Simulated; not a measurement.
# MoSe2: pressure against volume

Aim: scale the cell of MoSe2 up and down at fixed shape and fractional positions, and get the equilibrium volume and bulk modulus with LAPW, PAW and all-electron datasets made for the crystal.

Computed with an electronic-structure code (DFT PBEsol, scalar-relativistic, unless a step's input says otherwise).

## (1) Starting point

Symmetry: R3m, No. 160, trigonal system. The conventional cell has a = 3.292 Å, b = 3.292 Å, c = 19.392 Å, α = 90.00°, β = 90.00°, γ = 120.00°. Mo (site symmetry 3m) has 6 Se at 2.49 Å in its first shell of neighbours. Around Se (site symmetry 3m) lie 3 Mo at 2.49 Å.

Coordinates:

```cif
data_structure
_symmetry_space_group_name_H-M 'R3m:H'
_symmetry_Int_Tables_number 160
_cell_length_a 3.2920
_cell_length_b 3.2920
_cell_length_c 19.3920
_cell_angle_alpha 90.000
_cell_angle_beta 90.000
_cell_angle_gamma 120.000
_cell_volume 182.00
loop_
_atom_site_label
_atom_site_type_symbol
_atom_site_symmetry_multiplicity
_atom_site_Wyckoff_symbol
_atom_site_fract_x
_atom_site_fract_y
_atom_site_fract_z
_atom_site_occupancy
Mo1 Mo 3 a 0.00000 0.00000 0.33330 1
Se1 Se 3 a 0.66667 0.33333 0.08297 1
Se2 Se 3 a 0.33333 0.66667 0.24997 1
```

The file gives the conventional cell by its symmetry; the runs use the cell typed in the input.

Atoms are numbered in the order of the input: Mo1, Se2, Se3.

## (2) Volume × 0.96, LAPW

Contents of input.yaml:

```yaml
crystal:
  lattice:
    - [1.6237549632, 0.9374753651, 6.3766379394]
    - [-1.6237549632, 0.9374753651, 6.3766379394]
    - [0.0, -1.8749507303, 6.3766379394]
  atoms:
    - { symbol: Mo, position: [0.6667, 0.6667, 0.6667] }
    - { symbol: Se, position: [0.2503666667, 0.2503666667, 0.2503666667] }
    - { symbol: Se, position: [0.4167, 0.4167, 0.4167] }
kpoints:
  mp_grid: { grid: [14, 14, 14] }
  band_path:
    path:
      - [0.0, 0.0, 0.0]
      - [-0.5, -0.5, -0.5]
      - [-0.5, -0.1810760353, -0.8189239647]
      - [-0.1810760353, 0.1810760353, -0.5]
      - [0.0, 0.0, -0.5]
      - [0.0, 0.0, 0.0]
      - [0.0, 0.3405380176, -0.3405380177]
      - [-0.3405380177, 0.0, -0.6594619824]
      - [-0.5, 0.0, -0.5]
    npoints: 5
scf:
  occupations: { method: fermi_dirac, width: 0.08 }
hamiltonian:
  xc: pbesol
  pseudopotentials: { kind: all_electron, lapw: { basis_error: 0.0005 } }
output:
  forces: true
  stress: true
  eigenvalues: true
```

The run is started by

```sh
$ dft run input.yaml --threads 1 --pin off --max-ram 4096MiB --backend cpu --events-out ev --progress --plain --runs-dir out
```

Output, cut to the lines that bear on the results:

```text
LAPW: plane waves up to 9.291 Å⁻¹, error target 5.0e-4 eV per atom; small_component_spin mean_spin; Se in spheres of 1.219 Å, 24 of its electrons in bands, Dirac shells []; Mo in spheres of 1.238 Å, 32 of its electrons in bands, Dirac shells []
[...]
Pseudopotentials: kind: all_electron
Pseudopotential: Mo, LAPW, valence charge 32, Koelling and Harmon's equation, gaussian nucleus
Pseudopotential: Se, LAPW, valence charge 24, Koelling and Harmon's equation, gaussian nucleus
Functional definition: PBEsol
[...]
Crystal: 3 atoms, lattice volume = 58.240 Å³
Basis set: ecut = 328.89826523133115 eV, 787 PW (Γ), FFT grids on a1−a3, a2−a3, a3, exchange–correlation at level 2
Bands: 48, of which v1, the nominal top of the filled ones, is band 40 counted from 1 (39 counted from 0)
Symmetry: 6 space group operations
Space group: R3m (ITA 160), of the structure as read, at distance tolerance 3.9e-5 Å
k-points: 288 of 2744 (time reversal used)
[...]
SCF iter   1: F=—  HF=-242283.811451 eV  |F-HF|=—  |Δ(HF+E_count)|=         —  Δρ=5.08e-2  dr2=1.81e0  ethr=2.26e-3  ⟨swp⟩=2.0  Hψ=87256  notcnv=0
[...]
the basis was enlarged: its passes take 521.0 KiB over the memory plan, 1 of 1 planned eigensolver slots
[...]
SCF iter  11: F=-242282.962592 eV  HF=-242282.962592 eV  |F-HF|=1.80e-9  |Δ(HF+E_count)|=   6.98e-9  Δρ=3.21e-6  dr2=1.01e-8  ethr=8.49e-11  ⟨swp⟩=3.0  Hψ=41553  notcnv=0
[...]
NSCF: frozen V_eff on 41 k-points
SCF converged after 11 iterations
Free energy (F): -242282.962592 eV
[...]
E sigma→0 (E₀):  -242282.962527 eV
Entropy (-TS):   -0.000130 eV (-0.043 meV/atom)
Fermi energy:    14.622825 eV
[...]
--- Forces (eV/Å), atoms counted from 1 ---
  atom   1  Mo     0.00000000    -0.00000000     0.11973036
  atom   2  Se     0.00000000     0.00000000    -1.56088234
  atom   3  Se     0.00000000    -0.00000000     1.44116149
[...]
--- Stress (GPa, compression-positive) ---
        6.974961       0.000000       0.000000
        0.000000       6.974961      -0.000000
        0.000000      -0.000000      13.580893
  P = ⅓ Tr σ = 9.1769 GPa (91.769 kbar)
--- Band table (eV; the first three rows and the last of 288) ---
[...]
```

Run time: 4.4 min. Hardware: 1 thread of Intel Xeon 6975P-C (Granite Rapids), shared host; peak memory 1.7 GiB.

In short: pressure 9.18 GPa; gap 0.85 eV, indirect from T to Γ–S0; largest force 1.561 eV/Å.

## (3) Volume × 0.96, PAW

Contents of input.yaml:

```yaml
crystal:
  lattice:
    - [1.6237549632, 0.9374753651, 6.3766379394]
    - [-1.6237549632, 0.9374753651, 6.3766379394]
    - [0.0, -1.8749507303, 6.3766379394]
  atoms:
    - { symbol: Mo, position: [0.6667, 0.6667, 0.6667] }
    - { symbol: Se, position: [0.2503666667, 0.2503666667, 0.2503666667] }
    - { symbol: Se, position: [0.4167, 0.4167, 0.4167] }
kpoints:
  mp_grid: { grid: [14, 14, 14] }
scf:
  occupations: { method: fermi_dirac, width: 0.08 }
hamiltonian:
  xc: pbesol
  pseudopotentials: { kind: paw }
output:
  forces: true
  stress: true
  eigenvalues: true
  efg: { contact_densities: true }
```

The run is started by

```sh
$ dft run input.yaml --threads 1 --pin off --max-ram 4096MiB --backend cpu --events-out ev --progress --plain --runs-dir out
```

Output, cut to the lines that bear on the results:

```text
[...]
Mo: output.efg is read without spin–orbit coupling, which moves field gradients at and beside such atoms by some per cent and up to a factor of two; PAW files take it under magnetization.noncollinear and magnetization.spin_orbit
[...]
Pseudopotentials: kind: paw
Pseudopotential: Mo, paw, valence charge 14, recommended cutoff 420 eV (normal)
Pseudopotential: Se, paw, valence charge 16, recommended cutoff 420 eV (normal)
Functional definition: PBEsol
[...]
Crystal: 3 atoms, lattice volume = 58.240 Å³
Basis set: ecut = 420 eV, 1173 PW (Γ), FFT grids on a1−a3, a2−a3, a3, exchange–correlation on 48×48×90 points (8 copies of the dense FFT grid, shifted against one another)
Bands: 28, of which v1, the nominal top of the filled ones, is band 23 counted from 1 (22 counted from 0)
Symmetry: 6 space group operations
[...]
  atom   1  Mo     0.00000000    -0.00000000     0.11964071
  atom   2  Se     0.00000000     0.00000000    -1.55989304
  atom   3  Se    -0.00000000    -0.00000000     1.44021953
[...]
--- Stress (GPa, compression-positive) ---
        6.961556       0.000000       0.000000
        0.000000       6.961556      -0.000000
        0.000000      -0.000000      13.571593
  P = ⅓ Tr σ = 9.1649 GPa (91.649 kbar)
--- PAW observables at the nuclei: V_zz in 10²¹ V/m², potentials from the cell's mean, atoms counted from 1 ---
  atom   1  Mo V_zz =    -8.435559   η = 0.0000   by run symmetry: allowed
            electrostatic potential = -6353.572140 V   contact ρ = 594302.121580 e/Å³
  atom   2  Se V_zz =   -11.863015   η = 0.0000   by run symmetry: allowed
            electrostatic potential = -4714.676411 V   contact ρ = 262402.499137 e/Å³
  atom   3  Se V_zz =   -12.083117   η = 0.0000   by run symmetry: allowed
            electrostatic potential = -4714.674623 V   contact ρ = 262402.536742 e/Å³
--- Band table (eV; the first three rows and the last of 288) ---
[...]
```

It took 21 s on 1 thread of Intel Xeon 6975P-C (Granite Rapids), shared host; peak memory 0.68 GiB.

This run gives: pressure 9.16 GPa; gap on the k mesh 0.87 eV; largest force 1.560 eV/Å; Vzz Mo1 -8.44 (η = 0.00), Se2 -11.86 (η = 0.00), Se3 -12.08 (η = 0.00) (10²¹ V/m²).

## (4) Volume × 0.96, crystal datasets

input.yaml: that of step 3 with these lines changed.

```diff
@@ -15,3 +15,3 @@
   xc: pbesol
-  pseudopotentials: { kind: paw }
+  pseudopotentials: { kind: all_electron, datasets: crystal }
 output:
```

The run is started by

```sh
$ dft run input.yaml --threads 1 --pin off --max-ram 4096MiB --backend cpu --events-out ev --progress --plain --runs-dir out
```

Output, cut to the lines that bear on the results:

```text
[...]
band count auto-derived: 15 (N_el = 18.0; filled up to band 9; 13 by the electrons, moments and atoms)
Mo: output.efg is read without spin–orbit coupling, which moves field gradients at and beside such atoms by some per cent and up to a factor of two; PAW files take it under magnetization.noncollinear and magnetization.spin_orbit
[...]
Pseudopotentials: kind: all_electron
Pseudopotential: Mo, paw, valence charge 14, recommended cutoff 300 eV (normal), Koelling and Harmon's equation, gaussian nucleus
Pseudopotential: Se, paw, valence charge 16, recommended cutoff 300 eV (normal), Koelling and Harmon's equation, gaussian nucleus
Functional definition: PBEsol
[...]
Crystal: 3 atoms, lattice volume = 58.240 Å³
Basis set: ecut = 300 eV, 709 PW (Γ), FFT grids on a1−a3, a2−a3, a3, exchange–correlation on 40×40×80 points (8 copies of the dense FFT grid, shifted against one another)
[...]
        6.976025       0.000000       0.000000
        0.000000       6.976025      -0.000000
        0.000000      -0.000000      13.582359
  P = ⅓ Tr σ = 9.1781 GPa (91.781 kbar)
  It holds what live shells' own plane waves past their cutoff add
--- PAW observables at the nuclei: V_zz in 10²¹ V/m², potentials from the cell's mean, atoms counted from 1 ---
  atom   1  Mo V_zz =    -8.485918   η = 0.0000   by run symmetry: allowed
            electrostatic potential = -6351.767830 V   contact ρ = 594350.597605 e/Å³
  atom   2  Se V_zz =   -12.002820   η = 0.0000   by run symmetry: allowed
            electrostatic potential = -4713.005559 V   contact ρ = 262470.446047 e/Å³
  atom   3  Se V_zz =   -12.222455   η = 0.0000   by run symmetry: allowed
            electrostatic potential = -4713.005442 V   contact ρ = 262470.486666 e/Å³
--- Band table (eV; the first three rows and the last of 288) ---
  k-point 0: bands = ["-1.1103", "0.4996", "7.2978", "11.1674", "11.1674", "12.2976", "12.2976", "13.0295", "13.3695", "16.7219", "16.7219", "17.2747", "17.2747"]
[...]
```

Run time: 53 s. Hardware: 1 thread of Intel Xeon 6975P-C (Granite Rapids), shared host; peak memory 1.4 GiB.

Result: pressure 9.18 GPa; gap on the k mesh 0.87 eV; largest force 1.561 eV/Å; Vzz Mo1 -8.49 (η = 0.00), Se2 -12.00 (η = 0.00), Se3 -12.22 (η = 0.00) (10²¹ V/m²).

## (5) Volume × 0.99, LAPW

Contents of input.yaml:

```yaml
crystal:
  lattice:
    - [1.6404958853, 0.947140741, 6.4423811094]
    - [-1.6404958853, 0.947140741, 6.4423811094]
    - [0.0, -1.894281482, 6.4423811094]
  atoms:
    - { symbol: Mo, position: [0.6667, 0.6667, 0.6667] }
    - { symbol: Se, position: [0.2503666667, 0.2503666667, 0.2503666667] }
    - { symbol: Se, position: [0.4167, 0.4167, 0.4167] }
kpoints:
  mp_grid: { grid: [14, 14, 14] }
  band_path:
    path:
      - [0.0, 0.0, 0.0]
      - [-0.5, -0.5, -0.5]
      - [-0.5, -0.1810760353, -0.8189239647]
      - [-0.1810760353, 0.1810760353, -0.5]
      - [0.0, 0.0, -0.5]
      - [0.0, 0.0, 0.0]
      - [0.0, 0.3405380176, -0.3405380177]
      - [-0.3405380177, 0.0, -0.6594619824]
      - [-0.5, 0.0, -0.5]
    npoints: 5
scf:
  occupations: { method: fermi_dirac, width: 0.08 }
hamiltonian:
  xc: pbesol
  pseudopotentials: { kind: all_electron, lapw: { basis_error: 0.0005 } }
output:
  forces: true
  stress: true
  eigenvalues: true
```

The run is started by

```sh
$ dft run input.yaml --threads 1 --pin off --max-ram 4096MiB --backend cpu --events-out ev --progress --plain --runs-dir out
```

Output, cut to the lines that bear on the results:

```text
LAPW: plane waves up to 9.182 Å⁻¹, error target 5.0e-4 eV per atom; small_component_spin mean_spin; Se in spheres of 1.230 Å, 24 of its electrons in bands, Dirac shells []; Mo in spheres of 1.253 Å, 32 of its electrons in bands, Dirac shells []
[...]
Pseudopotentials: kind: all_electron
Pseudopotential: Mo, LAPW, valence charge 32, Koelling and Harmon's equation, gaussian nucleus
Pseudopotential: Se, LAPW, valence charge 24, Koelling and Harmon's equation, gaussian nucleus
Functional definition: PBEsol
[...]
Crystal: 3 atoms, lattice volume = 60.060 Å³
Basis set: ecut = 321.24213554615386 eV, 787 PW (Γ), FFT grids on a1−a3, a2−a3, a3, exchange–correlation at level 2
Bands: 48, of which v1, the nominal top of the filled ones, is band 40 counted from 1 (39 counted from 0)
Symmetry: 6 space group operations
[...]
the basis was enlarged: its passes take 517.9 KiB over the memory plan, 1 of 1 planned eigensolver slots
[...]
SCF iter  11: F=-242283.038607 eV  HF=-242283.038607 eV  |F-HF|=6.52e-9  |Δ(HF+E_count)|=   2.88e-9  Δρ=3.39e-6  dr2=1.04e-8  ethr=1.09e-10  ⟨swp⟩=3.0  Hψ=41690  notcnv=0
[...]
NSCF: frozen V_eff on 41 k-points
SCF converged after 11 iterations
Free energy (F): -242283.038607 eV
[...]
E sigma→0 (E₀):  -242283.038541 eV
Entropy (-TS):   -0.000131 eV (-0.044 meV/atom)
Fermi energy:    14.010794 eV
[...]
--- Forces (eV/Å), atoms counted from 1 ---
  atom   1  Mo     0.00000000     0.00000000     0.11092604
  atom   2  Se    -0.00000000    -0.00000000    -0.98931740
  atom   3  Se     0.00000000     0.00000000     0.87840159
[...]
--- Stress (GPa, compression-positive) ---
        2.448427       0.000000       0.000000
        0.000000       2.448427       0.000000
        0.000000       0.000000       8.122833
  P = ⅓ Tr σ = 4.3399 GPa (43.399 kbar)
--- Band table (eV; the first three rows and the last of 288) ---
[...]
```

Wall time 4.8 min (1 thread of Intel Xeon 6975P-C (Granite Rapids), shared host); peak memory 1.6 GiB.

This run gives: pressure 4.34 GPa; gap 0.86 eV, indirect from T to S0–S2; largest force 0.989 eV/Å.

## (6) Volume × 0.99, PAW

Contents of input.yaml:

```yaml
crystal:
  lattice:
    - [1.6404958853, 0.947140741, 6.4423811094]
    - [-1.6404958853, 0.947140741, 6.4423811094]
    - [0.0, -1.894281482, 6.4423811094]
  atoms:
    - { symbol: Mo, position: [0.6667, 0.6667, 0.6667] }
    - { symbol: Se, position: [0.2503666667, 0.2503666667, 0.2503666667] }
    - { symbol: Se, position: [0.4167, 0.4167, 0.4167] }
kpoints:
  mp_grid: { grid: [14, 14, 14] }
scf:
  occupations: { method: fermi_dirac, width: 0.08 }
hamiltonian:
  xc: pbesol
  pseudopotentials: { kind: paw }
output:
  forces: true
  stress: true
  eigenvalues: true
  efg: { contact_densities: true }
```

The run is started by

```sh
$ dft run input.yaml --threads 1 --pin off --max-ram 4096MiB --backend cpu --events-out ev --progress --plain --runs-dir out
```

Output, cut to the lines that bear on the results:

```text
[...]
Mo: output.efg is read without spin–orbit coupling, which moves field gradients at and beside such atoms by some per cent and up to a factor of two; PAW files take it under magnetization.noncollinear and magnetization.spin_orbit
[...]
Pseudopotentials: kind: paw
Pseudopotential: Mo, paw, valence charge 14, recommended cutoff 420 eV (normal)
Pseudopotential: Se, paw, valence charge 16, recommended cutoff 420 eV (normal)
Functional definition: PBEsol
[...]
Crystal: 3 atoms, lattice volume = 60.060 Å³
Basis set: ecut = 420 eV, 1197 PW (Γ), FFT grids on a1−a3, a2−a3, a3, exchange–correlation on 48×48×90 points (8 copies of the dense FFT grid, shifted against one another)
Bands: 28, of which v1, the nominal top of the filled ones, is band 23 counted from 1 (22 counted from 0)
Symmetry: 6 space group operations
[...]
  atom   1  Mo     0.00000000     0.00000000     0.11078197
  atom   2  Se    -0.00000000    -0.00000000    -0.98865870
  atom   3  Se     0.00000000     0.00000000     0.87781206
[...]
--- Stress (GPa, compression-positive) ---
        2.437458       0.000000       0.000000
       -0.000000       2.437458       0.000000
        0.000000       0.000000       8.116127
  P = ⅓ Tr σ = 4.3303 GPa (43.303 kbar)
--- PAW observables at the nuclei: V_zz in 10²¹ V/m², potentials from the cell's mean, atoms counted from 1 ---
  atom   1  Mo V_zz =    -8.153794   η = 0.0000   by run symmetry: allowed
            electrostatic potential = -6352.874175 V   contact ρ = 594301.122453 e/Å³
  atom   2  Se V_zz =   -11.385972   η = 0.0000   by run symmetry: allowed
            electrostatic potential = -4714.095751 V   contact ρ = 262402.979353 e/Å³
  atom   3  Se V_zz =   -11.560269   η = 0.0000   by run symmetry: allowed
            electrostatic potential = -4714.092964 V   contact ρ = 262403.033485 e/Å³
--- Band table (eV; the first three rows and the last of 288) ---
[...]
```

Run time: 20 s. Hardware: 1 thread of Intel Xeon 6975P-C (Granite Rapids), shared host; peak memory 0.68 GiB.

In short: pressure 4.33 GPa; gap on the k mesh 0.89 eV; largest force 0.989 eV/Å; Vzz Mo1 -8.15 (η = 0.00), Se2 -11.39 (η = 0.00), Se3 -11.56 (η = 0.00) (10²¹ V/m²).

## (7) Volume × 0.99, crystal datasets

input.yaml: that of step 6 with these lines changed.

```diff
@@ -15,3 +15,3 @@
   xc: pbesol
-  pseudopotentials: { kind: paw }
+  pseudopotentials: { kind: all_electron, datasets: crystal }
 output:
```

The run is started by

```sh
$ dft run input.yaml --threads 1 --pin off --max-ram 4096MiB --backend cpu --events-out ev --progress --plain --runs-dir out
```

Output, cut to the lines that bear on the results:

```text
[...]
band count auto-derived: 15 (N_el = 18.0; filled up to band 9; 13 by the electrons, moments and atoms)
Mo: output.efg is read without spin–orbit coupling, which moves field gradients at and beside such atoms by some per cent and up to a factor of two; PAW files take it under magnetization.noncollinear and magnetization.spin_orbit
[...]
Pseudopotentials: kind: all_electron
Pseudopotential: Mo, paw, valence charge 14, recommended cutoff 300 eV (normal), Koelling and Harmon's equation, gaussian nucleus
Pseudopotential: Se, paw, valence charge 16, recommended cutoff 300 eV (normal), Koelling and Harmon's equation, gaussian nucleus
Functional definition: PBEsol
[...]
Crystal: 3 atoms, lattice volume = 60.060 Å³
Basis set: ecut = 300 eV, 733 PW (Γ), FFT grids on a1−a3, a2−a3, a3, exchange–correlation on 40×40×80 points (8 copies of the dense FFT grid, shifted against one another)
[...]
        2.448649      -0.000000       0.000000
        0.000000       2.448649       0.000000
        0.000000       0.000000       8.123749
  P = ⅓ Tr σ = 4.3403 GPa (43.403 kbar)
  It holds what live shells' own plane waves past their cutoff add
--- PAW observables at the nuclei: V_zz in 10²¹ V/m², potentials from the cell's mean, atoms counted from 1 ---
  atom   1  Mo V_zz =    -8.216962   η = 0.0000   by run symmetry: allowed
            electrostatic potential = -6351.089612 V   contact ρ = 594349.628617 e/Å³
  atom   2  Se V_zz =   -11.538138   η = 0.0000   by run symmetry: allowed
            electrostatic potential = -4712.430468 V   contact ρ = 262470.939016 e/Å³
  atom   3  Se V_zz =   -11.715580   η = 0.0000   by run symmetry: allowed
            electrostatic potential = -4712.430359 V   contact ρ = 262470.995552 e/Å³
--- Band table (eV; the first three rows and the last of 288) ---
  k-point 0: bands = ["-1.4945", "0.0169", "6.9123", "10.6889", "10.6889", "11.7655", "11.7655", "12.5206", "12.7687", "16.0461", "16.0461", "16.5452", "16.5452"]
[...]
```

Run time: 54 s. Hardware: 1 thread of Intel Xeon 6975P-C (Granite Rapids), shared host; peak memory 1.4 GiB.

In short: pressure 4.34 GPa; gap on the k mesh 0.89 eV; largest force 0.990 eV/Å; Vzz Mo1 -8.22 (η = 0.00), Se2 -11.54 (η = 0.00), Se3 -11.72 (η = 0.00) (10²¹ V/m²).

## (8) Volume × 1.02, LAPW

Contents of input.yaml:

```yaml
crystal:
  lattice:
    - [1.6569019325, 0.9566127767, 6.5068091946]
    - [-1.6569019325, 0.9566127767, 6.5068091946]
    - [0.0, -1.9132255535, 6.5068091946]
  atoms:
    - { symbol: Mo, position: [0.6667, 0.6667, 0.6667] }
    - { symbol: Se, position: [0.2503666667, 0.2503666667, 0.2503666667] }
    - { symbol: Se, position: [0.4167, 0.4167, 0.4167] }
kpoints:
  mp_grid: { grid: [14, 14, 14] }
  band_path:
    path:
      - [0.0, 0.0, 0.0]
      - [-0.5, -0.5, -0.5]
      - [-0.5, -0.1810760353, -0.8189239647]
      - [-0.1810760353, 0.1810760353, -0.5]
      - [0.0, 0.0, -0.5]
      - [0.0, 0.0, 0.0]
      - [0.0, 0.3405380176, -0.3405380177]
      - [-0.3405380177, 0.0, -0.6594619824]
      - [-0.5, 0.0, -0.5]
    npoints: 5
scf:
  occupations: { method: fermi_dirac, width: 0.08 }
hamiltonian:
  xc: pbesol
  pseudopotentials: { kind: all_electron, lapw: { basis_error: 0.0005 } }
output:
  forces: true
  stress: true
  eigenvalues: true
```

The run is started by

```sh
$ dft run input.yaml --threads 1 --pin off --max-ram 4096MiB --backend cpu --events-out ev --progress --plain --runs-dir out
```

Output, cut to the lines that bear on the results:

```text
LAPW: plane waves up to 9.078 Å⁻¹, error target 5.0e-4 eV per atom; small_component_spin mean_spin; Se in spheres of 1.240 Å, 24 of its electrons in bands, Dirac shells []; Mo in spheres of 1.267 Å, 32 of its electrons in bands, Dirac shells []
[...]
Pseudopotentials: kind: all_electron
Pseudopotential: Mo, LAPW, valence charge 32, Koelling and Harmon's equation, gaussian nucleus
Pseudopotential: Se, LAPW, valence charge 24, Koelling and Harmon's equation, gaussian nucleus
Functional definition: PBEsol
[...]
Crystal: 3 atoms, lattice volume = 61.880 Å³
Basis set: ecut = 313.97232043336567 eV, 775 PW (Γ), FFT grids on a1−a3, a2−a3, a3, exchange–correlation at level 2
Bands: 48, of which v1, the nominal top of the filled ones, is band 40 counted from 1 (39 counted from 0)
Symmetry: 6 space group operations
[...]
the basis was enlarged: its passes take 538.7 KiB over the memory plan, 1 of 1 planned eigensolver slots
[...]
SCF iter  11: F=-242283.063874 eV  HF=-242283.063874 eV  |F-HF|=9.23e-9  |Δ(HF+E_count)|=   8.44e-9  Δρ=3.70e-6  dr2=1.26e-8  ethr=1.62e-10  ⟨swp⟩=3.0  Hψ=41666  notcnv=0
[...]
NSCF: frozen V_eff on 41 k-points
SCF converged after 11 iterations
Free energy (F): -242283.063874 eV
[...]
E sigma→0 (E₀):  -242283.063807 eV
Entropy (-TS):   -0.000135 eV (-0.045 meV/atom)
Fermi energy:    13.432550 eV
[...]
--- Forces (eV/Å), atoms counted from 1 ---
  atom   1  Mo     0.00000000    -0.00000000     0.10289788
  atom   2  Se     0.00000000     0.00000000    -0.47945634
  atom   3  Se    -0.00000000    -0.00000000     0.37657273
[...]
--- Stress (GPa, compression-positive) ---
       -1.393737       0.000000       0.000000
        0.000000      -1.393737      -0.000000
        0.000000      -0.000000       3.449974
  P = ⅓ Tr σ = 0.2208 GPa (2.208 kbar)
--- Band table (eV; the first three rows and the last of 288) ---
[...]
```

Run time: 4.5 min. Hardware: 1 thread of Intel Xeon 6975P-C (Granite Rapids), shared host; peak memory 1.6 GiB.

Result: pressure 0.22 GPa; gap 0.86 eV, indirect from T to S0–S2; largest force 0.479 eV/Å.

(Part 1 of 2 ends here.)
